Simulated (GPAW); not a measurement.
SnS2 (Berndtite-2T):

```
Sn S
1.0
     3.63900    0.00000    0.00000
    -1.81950    3.15147    0.00000
     0.00000    0.00000    5.86800
Sn S
1 2
Direct
  0.00000 0.00000 0.00000
  0.66667 0.33333 0.75000
  0.33333 0.66667 0.25000
```

Base run:

| Property | Result |
| --- | --- |
| Program | GPAW 26.7.0 |
| Functional | PBE |
| Potentials or basis | GPAW PAW data sets (gpaw-data 1.2.1) |
| Cutoff | 450 eV |
| Basis | pw |
| k mesh | 7 × 7 × 4 |
| Occupations | fermi-dirac, width 0.05 eV |
| Spin | no spin polarisation |

Its results: band gap on the k mesh 1.47 eV, indirect (least direct gap 1.94 eV).

The run is repeated on the same cell with these changes: functional from PBE to B3LYP; k mesh from 7 × 7 × 4 to 4 × 4 × 2. What comes out?

Band gap on the k mesh 2.75 eV, indirect (least direct gap 3.23 eV).

Several settings changed at once, so the effect can't be laid on one alone.

Caveats: some runs use coarse meshes; spin-orbit coupling is left out, which moves the levels of the heavy elements; an odd mesh through Γ misses points on the zone boundary, where band edges often lie (some runs); exact exchange converges slowly with the k mesh, and this mesh is small (some runs).

Wall-clock times with 3 atoms in the input: PBE single point, 13 s on one thread of AMD EPYC 7R13 (Zen 3); B3LYP single point, 22 min on one thread of AMD EPYC 9R14 (Zen 4). This isn't a like-for-like benchmark. The hosts were shared with other jobs.
